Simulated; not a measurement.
Runs of the program on BaLiF3. Symmetry: Pm-3m, No. 221, cubic system. Conventional cell: a = 3.989 Å, b = 3.989 Å, c = 3.989 Å, α = 90.00°, β = 90.00°, γ = 90.00°. Ba (site symmetry m-3m) has 12 F at 2.82 Å as nearest neighbours. F (site symmetry 4/mmm) is surrounded by 2 Li at 1.99 Å. Li (site symmetry m-3m) is surrounded by 6 F at 1.99 Å. The cell comes from a database or a generator and needn't be the stable form of this composition.

```tsv
level	gap on the mesh (eV)	pressure (GPa)	relaxed volume (Å³/atom)
PBEsol+D3(BJ)-ATM	6.65	0.0	(b)
PBEsol+D3(BJ)	6.65	0.0	12.05
PBEsol	6.62	0.0	(a)
PBEsol+D4	6.63	0.0	12.27
```

Alike in all rows: task relaxation of cell and atoms; potentials or basis built-in PAW; no spin polarisation; cell relaxed; k mesh 7 × 7 × 7; cutoff (eV) 420; smearing fermi-dirac 0.05 eV.

Fill in the values left out.

(a) 12.41; (b) 12.09.

Caveats: odd divisions of the mesh miss points on the zone boundary, where band edges often lie, so the gap on the mesh can be too wide; the plane-wave basis is chosen anew once the cell has moved, so the energies of steps on either side of that aren't comparable; spin-orbit coupling is left out, which moves the levels of the heavy elements; the PAW data sets come from PBE, with cores solved anew for the run's functional, which leaves a small shift of forces and pressure.

A k mesh can miss the band edges, and the runs leave out spin-orbit coupling on Ba.

Run times: 4 timed runs behind this (inputs of 5 atoms) took 4.6 to 5.7 s of wall time each, on 2 threads of Intel Xeon Platinum 8488C (Sapphire Rapids). Of these: PBEsol cell relaxation, 4.6 s; PBEsol+D4 cell relaxation, 5.2 s; PBEsol+D3(BJ) cell relaxation, 5.4 s. This isn't a like-for-like benchmark. The hosts were shared, so the times are rough. The program was a development build.
